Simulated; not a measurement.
**LuF3 (P-3m1): a single-point run**

Wanted: a converged single-point run for LuF3 (P-3m1), and a check of what comes out. The structure is shown as the input types it.

Program: an electronic-structure code. Level of theory: DFT r2SCAN, scalar-relativistic, plane waves, PAW. These are calculated values, not measurements.

3 further runs of the same task are left out: 1 that didn't finish, 2 set aside as unsound or not needed.

## 1. The system as given

Symmetry: P-3m1, No. 164, trigonal system. Conventional cell: a = 3.868 Å, b = 3.868 Å, c = 4.269 Å, α = 90.00°, β = 90.00°, γ = 120.00°. F (site symmetry 3m) has 3 Lu at 2.28 Å as nearest neighbours. Around F (site symmetry -3m) lie 2 Lu at 2.13 Å. Lu (site symmetry -3m) is surrounded by 8 F at 2.13 to 2.28 Å.

Structure file:

```cif
data_structure
_symmetry_space_group_name_H-M 'P 1'
_symmetry_Int_Tables_number 1
_cell_length_a 3.8677
_cell_length_b 3.8677
_cell_length_c 4.2689
_cell_angle_alpha 90.000
_cell_angle_beta 90.000
_cell_angle_gamma 120.000
_cell_volume 55.30
loop_
_atom_site_label
_atom_site_type_symbol
_atom_site_fract_x
_atom_site_fract_y
_atom_site_fract_z
_atom_site_occupancy
F1 F 0.33333 0.66667 0.60924 1
F2 F 0.66667 0.33333 0.39076 1
F3 F 0.00000 0.00000 0.00000 1
Lu1 Lu 0.00000 0.00000 0.50000 1
```

## 2. Running it

input.yaml

```yaml
crystal:
  lattice:
    - [3.867686490581, 0.0, 0.0]
    - [-1.93384324529, 3.349514754717, 0.0]
    - [0.0, 0.0, 4.2688752007]
  atoms:
    - { symbol: F, position: [0.3333333333333, 0.6666666666667, 0.6092394111] }
    - { symbol: F, position: [0.6666666666667, 0.3333333333333, 0.3907605889] }
    - { symbol: F, position: [0.0, 0.0, 0.0] }
    - { symbol: Lu, position: [0.0, 0.0, 0.5] }
basis:
  ecutwfc: 500
  ecutrho_ratio: 2
kpoints:
  mp_grid: { grid: [8, 8, 6] }
hamiltonian:
  xc: r2scan
scf:
  occupations: { method: gaussian, width: 0.05 }
  max_iter: 75
output:
  forces: true
  stress: true
```

Started as:

```
$ dft run input.yaml --threads 2 --pin off --max-ram 3072MiB --backend cpu --events-out ev --progress --plain --runs-dir out
```

**Question.** How will this run end, and is anything wrong with its input?

The run converged and reported no error, with warnings (cutoff below recommended). Its log warns: «basis.ecutrho_ratio = 2 (ecutrho = 1000 eV) is below the records' recommended 2000 eV»

In the input, basis.ecutrho_ratio is 2. What could go wrong: density grid too coarse. The run converged, but that does not make its result sound.

The test: set basis.ecutrho_ratio to 4.

Time and hardware: of two timed runs behind this (inputs of 4 atoms), the shorter needed 4.7 s of wall time and the longer 22 s, on 2 threads of Intel Xeon 6975P-C (Granite Rapids). Among them: r2SCAN single point, 22 s. The hosts were shared, and the program was a development build.
